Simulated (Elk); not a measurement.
The system is InP.

```xyz
4
Lattice="4.1681 0.0000 0.0000 -2.0841 3.6097 0.0000 0.0000 0.0000 6.8400" Properties=species:S:1:pos:R:3 pbc="T T T"
In    0.0000    2.4065    0.0013
In    2.0841    1.2032    3.4213
P     0.0000    2.4065    2.5637
P     2.0841    1.2032    5.9837
```

Measurements of this composition are mostly on another form, of space group No. 216.

Base run:

```yaml
Program: Elk 11.2.3 (patched build)
Functional: TB-mBJ
Potentials_or_basis: APW+lo
rgkmax: 8
k_mesh: 7 × 7 × 4
Occupations: fermi-dirac, width 0.05 eV
Spin: no spin polarisation
```

Its results: band gap on the k mesh 1.65 eV, direct.

**Question.** The run is repeated on the same cell with these changes: functional from TB-mBJ to PBEsol. What comes out?

**Answer.** Band gap on the k mesh 0.55 eV, direct.

Caveats: spin-orbit coupling is left out, which moves the levels of the heavy elements; some core charge leaks from the spheres; this is a model potential without an energy functional, so only levels have meaning (some runs).

Wall-clock times with 4 atoms in the input: PBEsol band structure, 80 s; TB-mBJ band structure, 5.9 min. They ran on 4 threads of Arm Neoverse V2. Launch command: `OMP_NUM_THREADS=4 elk`. Each time covers all that its run computed. The hosts were shared with other jobs.
